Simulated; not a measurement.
The system is SiS2.

```
CELL_PARAMETERS angstrom
-2.77961 2.77961 4.33698
2.77961 -2.77961 4.33698
2.77961 2.77961 -4.33698
ATOMIC_POSITIONS crystal
S 0.65799 0.62500 0.53299
S 0.37500 0.90799 0.03299
S 0.87500 0.34201 0.96701
S 0.09201 0.12500 0.46701
Si 0.00000 0.00000 0.00000
Si 0.75000 0.25000 0.50000
```

The cell comes from a database or a generator and needn't be the stable form of this composition.

Base run:

* Program: an electronic-structure code
* Functional: LDA
* Potentials or basis: built-in PAW
* Cutoff: 420 eV
* Density cutoff: 1680 eV
* k mesh: 6 × 6 × 6
* Occupations: fixed
* Spin: no spin polarisation

Its results: band gap on the k mesh 3.00 eV, indirect (least direct gap 3.16 eV); pressure -1.6 GPa; largest force 0.058 eV/Å.

The run is repeated on the same cell with these changes: functional from LDA to r2SCAN; cutoff from 420 eV to 500 eV; density cutoff from 1680 eV to 2000 eV; level from lda to r2scan. What comes out?

Band gap on the k mesh 3.55 eV, indirect (least direct gap 3.71 eV); pressure 0.2 GPa; largest force 0.037 eV/Å.

Caveats: the PAW data sets come from PBE, with cores solved anew for the run's functional, which leaves a small shift of forces and pressure.

Not every run made on this cell is shown here.

Wall-clock times with 6 atoms in the input: LDA band structure, 4.2 s; r2SCAN band structure, 8.1 s. They ran on 2 threads of AMD EPYC 7R13 (Zen 3). Each time covers all that its run computed. The hosts were shared, so the times are rough. The program was a development build.
